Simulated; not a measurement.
Crystal: TiPt.

```
Pt Ti
1.0
     3.19200    0.00000    0.00000
     0.00000    3.19200    0.00000
     0.00000    0.00000    3.19200
Pt Ti
1 1
Cartesian
  0.0000 0.0000 0.0000
  1.5960 1.5960 1.5960
```

* Program: an electronic-structure code
* Task: relaxation of cell and atoms
* Functional: HSE03
* Potentials or basis: built-in PAW
* Cutoff: 420 eV (not typed: the program's choice for these potentials)
* k mesh: 4 × 4 × 4
* Occupations: fermi-dirac, width 0.05 eV
* Spin: no spin polarisation

At the start: volume 16.26 Å³/atom.

**Question.** Where does the relaxation end?

**Answer.** It ends after 4 steps and the volume is 15.80 Å³/atom (-2.9 %); space group Pm-3m (No. 221, to 0.05 Å).

Step by step:
| step | energy change (eV) | largest force (eV/Å) | volume (Å³) |
| --- | --- | --- | --- |
| 1 | 0.0000 | 0.0000 | 32.52 |
| 2 | -0.0168 | 0.0000 | 31.67 |
| 3 | -0.0169 | 0.0000 | 31.60 |
| 4 | -0.0166 | 0.0000 | 31.60 |

Final structure:
```
Pt Ti
1.0
     3.16138    0.00000    0.00000
     0.00000    3.16138    0.00000
     0.00000    0.00000    3.16138
Pt Ti
1 1
Direct
  0.00000 0.00000 0.00000
  0.50000 0.50000 0.50000
```

Caveat: the k mesh is coarse (spacing up to 0.49 Å⁻¹), so the values aren't converged, least of all with exact exchange; the plane-wave basis is chosen anew once the cell has moved, so the energies of steps on either side of that aren't comparable; the PAW data sets come from PBE, with cores solved anew for the run's functional, which leaves a small shift of forces and pressure.

The HSE03 cell relaxation behind this (2 atoms in its input) needed 35 s of wall time on one NVIDIA H100 GPU, with 2 threads of AMD EPYC 7R13 (Zen 3). The host was shared, and the program was a development build.
